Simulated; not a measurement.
## What moves the pressure of YSe?

```xyz
2
Lattice="0.0000 2.8784 2.8784 2.8784 0.0000 2.8784 2.8784 2.8784 0.0000" Properties=species:S:1:pos:R:3 pbc="T T T"
Y     2.8784    2.8784    2.8784
Se    0.0000    0.0000    0.0000
```

Atom numbers follow the list: Y1, Se2.

The cell is the one relaxed in the Materials Project (mp-2637), not relaxed further here; entries there can be hypothetical.

Spin polarisation is left out, and whether a magnetic state lies lower isn't shown here.

All numbers below come from DFT, PBE, all-electron LAPW, scalar-relativistic.

The runs use a Γ-centred 11×11×11 k mesh, Fermi–Dirac smearing of 0.03 eV, basis error target 0.5 meV/atom, no spin polarisation.

In this reference run the pressure is 0.6 GPa (positive in compression). Each change below is made alone, on the same k mesh, with fractional coordinates held unless an atom is moved; x, y and z are the Cartesian axes.

(1) One change shifts the pressure by +0.6 GPa. Which?
A. spin-orbit coupling on
B. functional r2scan
C. functional lda
D. x and y strained by -3 %, z held
E. atom 2 (Se) moved by (0.1155, 0.1155, 0.1155) Å
F. no relativity

Results:

(1) F. The others give: functional r2scan, -0.4 GPa; x and y strained by -3 %, z held, +5.9 GPa; functional lda, -5.5 GPa; atom 2 (Se) moved by (0.1155, 0.1155, 0.1155) Å, +1.4 GPa; spin-orbit coupling on, 0.0 GPa.

Run times: 7 timed runs behind this (inputs of 2 atoms) needed 11 s to 2.5 min of wall time each (median 17 s), on one thread (processor not recorded). The program was a development build.
